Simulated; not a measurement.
BeS:

```
S Be
1.0
     0.00000    2.42500    2.42500
     2.42500    0.00000    2.42500
     2.42500    2.42500    0.00000
S Be
1 1
Cartesian
  3.6375 3.6375 3.6375
  0.0000 0.0000 0.0000
```

Base run:

| Property | Result |
| --- | --- |
| Program | unnamed code |
| Functional | r2SCAN |
| Potentials or basis | all-electron LAPW, scalar-relativistic |
| Cutoff | 225 eV (chosen from the basis error) |
| Basis error allowed | 0.001 eV/atom |
| k mesh | 9 × 9 × 9 |
| Occupations | fermi-dirac, width 0.05 eV |
| Spin | no spin polarisation |

Its results: band gap on the k mesh 3.66 eV, indirect (least direct gap 6.23 eV); pressure 1.2 GPa.

Question: The run is repeated on the same cell with these changes: functional from r2SCAN to PBEsol. What comes out?

Answer: Band gap on the k mesh 3.02 eV, indirect (least direct gap 5.59 eV); pressure -0.8 GPa.

r2SCAN gives the wider gap, since meta-GGAs in the generalised Kohn-Sham scheme recover part of the derivative discontinuity.

Caveats: the mesh misses the band edges, which the band path finds closer together.

Wall-clock times with 2 atoms in the input: PBEsol band structure, 6.4 s; r2SCAN band structure, 8.2 s. They ran on one thread of Arm Neoverse V1. Each time covers all that its run computed. The hosts were shared, so the times are rough. The program was a development build.
